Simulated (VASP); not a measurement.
# Al₂Pt: X-ray absorption at a core edge

Al₂Pt, Fm-3m (no. 225), 24 atoms in the cell. PBE, X-ray absorption, supercell core hole; PAW potentials Al_GW, Pt_GW (PBE set).

Element with the hole: Al; Shell: 1s; Electrons taken from the shell: 1; Excited electron: added to the valence; Approximation: final; Cell repeated: 2 × 2 × 2; k-point spacing (1/Å): 0.2.

## Input

INCAR:
```
GGA = PE ; PREC = Normal
ENCUT = 300 ; EDIFF = 1E-5
LREAL = Auto ; LASPH = T
ALGO = Normal ; NELM = 120
LWAVE = F ; LCHARG = F
ISMEAR = 0 ; SIGMA = 0.1
ICORELEVEL = 2 ; CLNT = 1
CLN = 1 ; CLL = 0
CLZ = 1 ; CH_LSPEC = T
CH_SIGMA = 0.3 ; CH_NEDOS = 2000
CH_AMPLIFICATION = 240.0 ; NBANDS = 264
```

KPOINTS:
```
Automatic mesh
0
Gamma
  5 5 5
  0 0 0
```

POSCAR:
```
Al2Pt
1.0
    0.0000000000      5.9100000000      5.9100000000
    5.9100000000      0.0000000000      5.9100000000
    5.9100000000      5.9100000000      0.0000000000
Al Al Pt
1 15 8
Direct
    0.3750000000      0.3750000000      0.3750000000
    0.3750000000      0.3750000000      0.8750000000
    0.3750000000      0.8750000000      0.3750000000
    0.3750000000      0.8750000000      0.8750000000
    0.8750000000      0.3750000000      0.3750000000
    0.8750000000      0.3750000000      0.8750000000
    0.8750000000      0.8750000000      0.3750000000
    0.8750000000      0.8750000000      0.8750000000
    0.1250000000      0.1250000000      0.1250000000
    0.1250000000      0.1250000000      0.6250000000
    0.1250000000      0.6250000000      0.1250000000
    0.1250000000      0.6250000000      0.6250000000
    0.6250000000      0.1250000000      0.1250000000
    0.6250000000      0.1250000000      0.6250000000
    0.6250000000      0.6250000000      0.1250000000
    0.6250000000      0.6250000000      0.6250000000
    0.0000000000      0.0000000000      0.0000000000
    0.0000000000      0.0000000000      0.5000000000
    0.0000000000      0.5000000000      0.0000000000
    0.0000000000      0.5000000000      0.5000000000
    0.5000000000      0.0000000000      0.0000000000
    0.5000000000      0.0000000000      0.5000000000
    0.5000000000      0.5000000000      0.0000000000
    0.5000000000      0.5000000000      0.5000000000
```

Commands:
```
cat potpaw_PBE.64/Al_GW/POTCAR potpaw_PBE.64/Al_GW/POTCAR potpaw_PBE.64/Pt_GW/POTCAR > POTCAR
mpirun -np 4 vasp_std > vasp.out
```

## Result

- Onset on the program's own scale (eV): 1518.2
- Main peak above the onset (eV): 5.3

Peaks of the broadened spectrum:

| Above the onset (eV) | Height relative to the largest peak |
|---|---|
| 0.9 | 0.27 |
| 5.3 | 1.00 |
| 9.2 | 0.42 |
| 13.8 | 0.38 |
| 15.2 | 0.36 |
| 17.5 | 0.24 |

Spectrum, largest value 1:

| Energy from the onset (eV) | Intensity |
|---|---|
| -3 | 0.00 |
| -2 | 0.00 |
| -1 | 0.01 |
| 0 | 0.13 |
| 1 | 0.27 |
| 2 | 0.18 |
| 3 | 0.27 |
| 4 | 0.62 |
| 5 | 0.97 |
| 6 | 0.81 |
| 7 | 0.45 |
| 8 | 0.36 |
| 9 | 0.41 |
| 10 | 0.36 |
| 11 | 0.29 |
| 12 | 0.29 |
| 13 | 0.35 |
| 14 | 0.37 |
| 15 | 0.36 |
| 16 | 0.31 |
| 17 | 0.24 |
| 18 | 0.23 |
| 19 | 0.18 |
| 20 | 0.16 |

The onset is where the spectrum, broadened by 0.6 eV, first reaches half the height of its first peak; its absolute energy rests on the level of a frozen core, so only differences between like runs count.

VASP 6.6.1 took 243 s on 4 cores (Intel Xeon Platinum 8375C @ 2.90GHz (Ice Lake)), a shared host.
